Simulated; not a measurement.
**VInO₄: field gradients at two levels of theory**

Cell: an entry of the Crystallography Open Database (COD), its atoms then relaxed with PBE in this cell.

```cif
data_VInO4
_symmetry_space_group_name_H-M 'Cmcm'
_symmetry_Int_Tables_number 63
_cell_length_a 5.7650
_cell_length_b 8.5420
_cell_length_c 6.5920
_cell_angle_alpha 90.000
_cell_angle_beta 90.000
_cell_angle_gamma 90.000
loop_
_atom_site_label
_atom_site_type_symbol
_atom_site_symmetry_multiplicity
_atom_site_Wyckoff_symbol
_atom_site_fract_x
_atom_site_fract_y
_atom_site_fract_z
V V 4 c 0.5000 0.8612 0.2500
In In 4 a 0.0000 0.0000 0.0000
O5 O 8 f 0.5000 0.7502 0.0423
O9 O 8 g 0.7553 0.9784 0.2500
```

One atom of each set is listed; the run and its k-mesh use a cell of 12 atoms with edges of 5.15, 5.15, 6.59 Å.

First run. Method: Kohn–Sham DFT, PBE, plane waves and PAW, scalar-relativistic, 420 eV cutoff, Γ-centred 5×5×4 k-points, Fermi–Dirac smearing 0.02 eV.

```tsv
site	V_zz (10²¹ V/m²)	η
V	0.53	0.96
In	3.95	0.53
O5	3.07	0.02
O9	-5.15	0.31
```

Second run. The same atoms and settings, except that the functional is r2SCAN and the cutoff is 500 eV.

(1) Given the first result, estimate the second.

Results:

(1) 

| site | V_zz | η | change of V_zz |
| --- | --- | --- | --- |
| V | 0.64 | 0.71 | +0.11 |
| In | 3.85 | 0.51 | -0.10 |
| O5 | 3.07 | 0.12 | 0.00 |
| O9 | -5.04 | 0.37 | +0.11 |

The largest change of V_zz is on O9, from -5.15 to -5.04. The whole tensor moves most on O5, by 0.41 along its most changed direction. In per cent, |V_zz| changes by +20 on V, -3 on In, -2 to 0 on O (all sites that start above 0.5). Where |V_zz| stays above 0.1, η moves most on V, from 0.96 to 0.71.

Without spin–orbit coupling (the program notes it for In) the gradients can shift by some per cent, and by up to a factor of two, as the program warns.
For the second run: The largest force is 0.3 eV/Å, so the atoms aren't at the calculated equilibrium and relaxing them would move these values.

Time and hardware: of two timed runs behind this (inputs of 12 atoms), the shorter took 46 s of wall time and the longer 62 s, on one thread of Intel Xeon Platinum 8259CL (Skylake/Cascade Lake). Launch command: `dft run input.yaml --threads 1 --pin off --max-ram 2560MiB --backend cpu --events-out ev --progress --plain --runs-dir out`. The hosts were shared, so the times are rough. The program was a development build.
